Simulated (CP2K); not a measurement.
SiO2: single point with PBE

SiO2:

```
Si O
1.0
     5.28392    0.00000    0.00000
    -0.69844    5.23756    0.00000
    -0.69844   -0.79776    5.17645
Si O
3 6
Direct
  0.29809 0.51104 0.71716
  0.50199 0.72280 0.28192
  0.72500 0.28199 0.50598
  0.32883 0.66441 0.99771
  0.65689 0.99418 0.31737
  0.00316 0.33678 0.66226
  0.69334 0.49740 0.31900
  0.49368 0.31114 0.69276
  0.31652 0.69124 0.50483
```

The cell comes from a database or a generator and needn't be the stable form of this composition.

The cell isn't the ideal one: atoms moved at random, drawn with an rms of 0.05 Å.

| Item | Value |
| --- | --- |
| Program | CP2K 2026.2 |
| Task | single point |
| Functional | PBE |
| Potentials or basis | POTENTIAL_UZH Si GTH-PBE-q4, O GTH-PBE-q6; TZVP-MOLOPT-PBE-GTH basis |
| Density cutoff | 8163 eV |
| k mesh | 5 × 5 × 5 |
| Occupations | fermi-dirac, width 0.05 eV |
| Spin | no spin polarisation |
| SCF solver | diagonalisation with k points |
| Quickstep method | GPW |
| EPS_DEFAULT | 1.0E-10 |
| EPS_SCF | 1.0E-6 |
| MAX_SCF | 100 |
| SCF_GUESS | ATOMIC |
| k points reduced by the point group | yes |
| Mesh centred on Gamma | yes |
| CHOLESKY | OFF |
| EPS_EIGVAL | 1.0E-7 |
| MIXING METHOD | BROYDEN_MIXING |
| MIXING ALPHA | 0.4 |
| NBUFFER | 8 |
| NGRIDS | 4 |
| Basis sets | Si TZVP-MOLOPT-PBE-GTH-q4, O TZVP-MOLOPT-PBE-GTH-q6 |
| Potentials | Si GTH-PBE-q4 of POTENTIAL_UZH, O GTH-PBE-q6 of POTENTIAL_UZH |
| ADDED_MOS | [24] |
| MPI ranks | 2 |
| REL_CUTOFF (Ry) | 60 Ry |
| MIXING BETA (1/bohr) | 1.5 1/bohr |
| CUTOFF of the grids | 600 Ry |

The pressure is 5.3 GPa and the band gap on the k mesh is 5.62 eV, indirect (least direct gap 5.69 eV). The mulliken charges are Si +0.99, +1.01; O -0.44, -0.43, -0.46, -0.58, -0.56, -0.52 e and the hirshfeld charges are Si +0.55, +0.57; O -0.27, -0.28, -0.29 e.

Stress tensor (GPa, compression positive):
```
 3.09  1.19  1.22
 1.19  7.50 -1.35
 1.22 -1.35  5.34
```

Levels at points of the mesh, in eV from the valence-band top:
| k point | band 20 | band 21 | band 22 | band 23 | band 24 | band 25 | band 26 | band 27 | band 28 | band 29 |
| --- | --- | --- | --- | --- | --- | --- | --- | --- | --- | --- |
| (0.00, 0.00, 0.00) | -0.87 | -0.66 | -0.45 | -0.28 | -0.07 | 5.62 | 8.92 | 9.19 | 9.43 | 9.74 |

Run time: 66 s on 2 MPI ranks on Arm Neoverse V1, with other jobs on the host.

Caveat: Mulliken charges move with the basis; the magnetic or orbital state may not be the lowest; an odd mesh through Γ misses points on the zone boundary, where band edges often lie; the basis of atomic orbitals isn't converged, which shifts pressures, moduli and gaps.
